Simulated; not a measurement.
## TaCuN2: the effect of functional

Crystal: TaCuN2.

```
Ta Cu N
1.0
     1.58863    0.91720    5.88916
    -1.58863    0.91720    5.88916
     0.00000   -1.83440    5.88916
Ta Cu N
1 1 2
Direct
  0.50000 0.50000 0.50000
  0.00000 0.00000 0.00000
  0.88100 0.88100 0.88100
  0.11900 0.11900 0.11900
```

The cell isn't the ideal one: volume scaled by 1.04.

Alike in all runs:

| Item | Value |
| --- | --- |
| Program | unnamed code |
| Task | single point |
| Potentials or basis | all-electron LAPW, scalar-relativistic |
| Basis error allowed | 0.002 eV/atom |
| k mesh | 10 × 10 × 10 |
| Occupations | fermi-dirac, width 0.05 eV |
| Spin | no spin polarisation |

```csv
functional,cutoff,gap on the mesh (eV),pressure (GPa),largest force (eV/Å)
LDA,403 eV (chosen from the basis error),0.92,2.7,5.47
PBEsol,402 eV (chosen from the basis error),0.94,7.5,5.57
r2SCAN,403 eV (chosen from the basis error),?,?,?
```

Q: What does the run with functional r2SCAN give?

A: gap on the mesh 1.32 eV; pressure 10.4 GPa; largest force 5.85 eV/Å.

Caveats: spin-orbit coupling is left out, which moves the levels of the heavy elements; forces of over 1 eV/Å show positions far from the minimum, so gaps and moduli don't describe the material at rest.

A k mesh can miss the band edges.

Wall time of the runs with 4 atoms in the input: LDA single point, 47 s; PBEsol single point, 51 s; r2SCAN single point, 53 s. They ran on 2 threads of Intel Xeon Platinum 8488C (Sapphire Rapids). Each time covers all that its run computed. The hosts were shared, and the program was a development build.
